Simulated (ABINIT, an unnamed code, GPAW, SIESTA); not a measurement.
## One calculation of Ge3Pd, 4 ways

```
CELL_PARAMETERS angstrom
4.14202 0.00000 0.00000
0.00000 4.14202 0.00000
0.00000 0.00000 4.14202
ATOMIC_POSITIONS crystal
Pd 0.00622 0.99586 0.98313
Ge 0.50040 0.49628 0.00006
Ge 0.49946 0.00568 0.49902
Ge 0.00962 0.49349 0.50611
```

The cell comes from a database or a generator and needn't be the stable form of this composition.

Atoms were shifted at random by some hundredths of an Å from the given cell, which wasn't relaxed again for these runs.

Alike in all runs: task single point; functional PBEsol; k mesh 7 × 7 × 7; occupations fermi-dirac, width 0.05 eV; no spin polarisation; no spin-orbit coupling. Pressure is positive in compression and, in plane waves, holds the error of the finite cutoff.

```csv
program and potentials,plane-wave cutoff (eV),notes,pressure (GPa),largest force (eV/Å),energy over the undisturbed cell (meV/atom)
"SIESTA, files PseudoDojo sr-pbesol-0.4.1-standard, DZP (energy shift 0.003 Ry; two zetas on semicore shells)",-,atomic basis; 15 valence electrons an atom on average,-3.20,0.180,1.89
"GPAW, PAW data sets generated for this functional",600,7 valence electrons an atom on average,-4.63,0.136,0.84
"unnamed code, all-electron LAPW, scalar-relativistic",-,-,-4.53,0.132,-
"ABINIT, PseudoDojo NC SR PBEsol v0.4.1 standard",1116,15 valence electrons an atom on average,?,?,-
```

Task: Estimate from the other rows what the run with ABINIT, PseudoDojo NC SR PBEsol v0.4.1 standard gave.

Result: Pressure -4.55 GPa; largest force 0.134 eV/Å. The other rows, which needn't bracket it: pressure -4.63 to -3.20; largest force 0.132 to 0.180; energy over the undisturbed cell 0.84 to 1.89.

Wall-clock times with 4 atoms in the input: PBEsol single point in the unnamed code, 2.3 min on 2 threads. Time covers all that its run computed. The hosts were shared, and the unnamed code was a development build.
